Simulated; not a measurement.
MgCl₂ (started from an entry of an open crystallographic database) was relaxed with 3 functionals in a plane-wave code, cell and atoms free, the symmetry of the start kept (meshes: PBE-D3(BJ) 12×12×4, r2SCAN+rVV10 12×12×4, PBE-D4 12×12×4). Calculated for a static, non-magnetic cell.

The r2SCAN+rVV10 result:
```cif
data_structure
_symmetry_space_group_name_H-M 'P-3m1'
_symmetry_Int_Tables_number 164
_cell_length_a 3.6233
_cell_length_b 3.6233
_cell_length_c 5.8375
_cell_angle_alpha 90.000
_cell_angle_beta 90.000
_cell_angle_gamma 120.000
_cell_volume 66.37
loop_
_atom_site_label
_atom_site_type_symbol
_atom_site_symmetry_multiplicity
_atom_site_Wyckoff_symbol
_atom_site_fract_x
_atom_site_fract_y
_atom_site_fract_z
_atom_site_occupancy
Mg1 Mg 1 a 0.00000 0.00000 0.00000 1
Cl1 Cl 2 d 0.33333 0.66667 0.23443 1
```

The symmetry is P-3m1 (No. 164, trigonal); conventional cell a = 3.623 Å, c = 5.837 Å, 22.12 Å³ an atom. Mg has 6 Cl at 2.50 Å; Cl has 3 Mg at 2.50 Å.

Question: What lattice does PBE-D4 give?

Answer: a = 3.634 Å, c = 5.912 Å; the volume differs by +1.9 % from r2SCAN+rVV10's. Mg has 6 Cl at 2.51 Å; Cl has 3 Mg at 2.51 Å.

Question: How does the cell change with PBE-D3(BJ)?

Answer: a = 3.624 Å, c = 5.859 Å; the volume differs by +0.4 % from r2SCAN+rVV10's. Mg has 6 Cl at 2.50 Å; Cl has 3 Mg at 2.50 Å.

Wall time of the runs with 3 atoms in the input: PBE band structure, 3.1 s; PBE-D3(BJ) relaxation, 9 s; PBE-D4 relaxation, 9.7 s; r2SCAN+rVV10 relaxation, 21 s. They ran on 2 threads of Arm Neoverse V1. Each time covers all that its run computed. The hosts were shared, and the program was a development build.
